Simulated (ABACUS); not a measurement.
# Ca2AsI (R-3m) in ABACUS: runs at scaled volumes, part 2 of 2

ABACUS 3.10.1. The steps go on from the part before.

**5. Equation of state, PBE, 31.10 Å³/atom**

Input file INPUT:

```
INPUT_PARAMETERS
suffix              Ca2AsI
calculation         scf
basis_type          pw
pseudo_dir          ./
symmetry            1
dft_functional      pbe
ecutwfc             84
pseudo_rcut         10
nspin               1
nbands              26
ks_solver           dav
smearing_method     fd
smearing_sigma      0.00367493
scf_thr             1e-08
scf_nmax            100
mixing_type         broyden
mixing_beta         0.7
cal_force           1
cal_stress          1
kpar                4
```

Input file STRU:

```
ATOMIC_SPECIES
I 126.9045 I.upf
As 74.9216 As.upf
Ca 40.0780 Ca.upf

LATTICE_CONSTANT
1.8897261246

LATTICE_VECTORS
2.1985000000 1.2693045668 7.4300000000
-2.1985000000 1.2693045668 7.4300000000
0.0000000000 -2.5386091336 7.4300000000

ATOMIC_POSITIONS
Direct

I
0.0
1
0.0000000000 0.0000000000 0.0000000000 1 1 1

As
0.0
1
0.5000000000 0.5000000000 0.5000000000 1 1 1

Ca
0.0
2
0.7687000000 0.7687000000 0.7687000000 1 1 1
0.2313000000 0.2313000000 0.2313000000 1 1 1
```

Input file KPT:

```
K_POINTS
0
Gamma
7 7 7 0 0 0
```

Potentials or basis: PseudoDojo NC SR 0.4.1 PBE standard, plane waves.

Run with:

```sh
> OMP_NUM_THREADS=1 mpirun -np 4 abacus > log
```

running log:

```text
ABACUS v3.10.1

               Atomic-orbital Based Ab-initio Computation at UStc

 ------------------------------------------------------------------------------------

 READING GENERAL INFORMATION
                           global_out_dir = OUT.Ca2AsI/
                           global_in_card = INPUT
                               pseudo_dir = ./
                              orbital_dir =
                                    DSIZE = 4
                                    GSIZE = 1

 READING UNITCELL INFORMATION
                                    ntype = 3
                  lattice constant (Bohr) = 1.88973
              lattice constant (Angstrom) = 1

 READING ATOM TYPE 1
                               atom label = I
                      L=0, number of zeta = 1
                      L=1, number of zeta = 1
                      L=2, number of zeta = 1
             number of atom for this type = 1

 READING ATOM TYPE 2
                               atom label = As
                      L=0, number of zeta = 1
                      L=1, number of zeta = 1
                      L=2, number of zeta = 1
             number of atom for this type = 1

 READING ATOM TYPE 3
                               atom label = Ca
                      L=0, number of zeta = 1
                      L=1, number of zeta = 1
                      L=2, number of zeta = 1
             number of atom for this type = 2

                        TOTAL ATOM NUMBER = 4
DIRECT COORDINATES
    atom                   x                   y                   z     mag                  vx                  vy                  vz
taud_I1            0.0000000000        0.0000000000        0.0000000000  0.0000        0.0000000000        0.0000000000        0.0000000000
taud_As1            0.5000000000        0.5000000000        0.5000000000  0.0000        0.0000000000        0.0000000000        0.0000000000
taud_Ca1            0.7687000000        0.7687000000        0.7687000000  0.0000        0.0000000000        0.0000000000        0.0000000000
[... 278 lines left out ...]

                                 init_chg = atomic

 PW ALGORITHM --------------- ION=   1  ELEC=   1--------------------------------

 Notice: Threshold on eigenvalues was too large.
 hsover_error=0.42 > DRHO=0.271403
 Origin diag ethr = 0.01
 New diag ethr = 0.000646196

 Density error is 0.264445089812
                          Error Threshold = 0.00064619642952
----------------------------------------------------------
     Energy           Rydberg                 eV
----------------------------------------------------------
 E_KohnSham     -393.2290394501      -5350.1555555875
 E_Harris       -386.4979874302      -5258.5748945826
 E_Fermi        0.4633241099         6.3038479160
----------------------------------------------------------
[... 87 lines left out ...]
 Density error is 5.37832331601e-10
                          Error Threshold = 4.1736685871e-11
----------------------------------------------------------
     Energy           Rydberg                 eV
----------------------------------------------------------
 E_KohnSham     -393.2742734484      -5350.7709957079
 E_KS(sigma->0) -393.2742734480      -5350.7709957026
 E_Harris       -393.2742627341      -5350.7708499334
 E_band         -40.8069628799       -555.2072132417
 E_one_elec     -241.2468573480      -3282.3318845259
 E_Hartree      133.4632427174       1815.8605745133
 E_xc           -84.9971060847       -1156.4449562619
 E_Ewald        -200.4935527323      -2727.8547294227
 E_entropy(-TS) -0.0000000008        -0.0000000106
 E_descf        0.0000000000         0.0000000000
 E_exx          0.0000000000         0.0000000000
 E_Fermi        0.5262754784         7.1603452244
----------------------------------------------------------

 charge density convergence is achieved
 final etot is -5350.7709957 eV
 EFERMI = 7.1603452244 eV

 STATE ENERGY(eV) AND OCCUPATIONS    NSPIN == 1
 1/11 kpoint (Cartesian) = 0.0000 0.0000 0.0000 (10889 pws)
       1       -34.1318     0.00583090
       2       -34.1224     0.00583090
       3       -26.9438     0.00583090
       4       -26.9438     0.00583090
       5       -26.9335     0.00583090
       6       -26.9289     0.00583090
[... 158 lines left out ...]
      25        10.0977    2.14334e-27
      26        10.2862    4.94748e-29

[... levels at 5 further k points ...]

------------------------------------------------------------------------------------------
 TOTAL-FORCE (eV/Angstrom)
------------------------------------------------------------------------------------------
                        I1         0.0000000000         0.0000000000         0.0000000000
                       As1         0.0000000000         0.0000000000         0.0000000000
                       Ca1         0.0000000000         0.0000000000         0.0087015771
                       Ca2         0.0000000000         0.0000000000        -0.0087015771
------------------------------------------------------------------------------------------

----------------------------------------------------------------
 TOTAL-STRESS (KBAR)
----------------------------------------------------------------
         1.7598677471         0.0000000000         0.0000000000
         0.0000000000         1.7598677472         0.0000000000
        -0.0000000000         0.0000000000         4.8551124228
----------------------------------------------------------------
 TOTAL-PRESSURE: 2.791616 KBAR

 --------------------------------------------
 !FINAL_ETOT_IS -5350.7709957078814114 eV
 --------------------------------------------
```

It took 6.9 min on 4 MPI ranks of Intel Xeon Platinum 8259CL at 2.50GHz (Skylake/Cascade Lake), shared host; peak memory 1.3 GiB.

What came out:

- Free energy: -5350.7710 eV
- Pressure: 0.3 GPa
- Largest force: 0.009 eV/Å
- Band gap on the k mesh: 1.60 eV, indirect (least direct gap 1.89 eV)

Caveat: spin-orbit coupling is left out, which moves the levels of the heavy elements; an odd mesh through Γ misses points on the zone boundary, where band edges often lie.
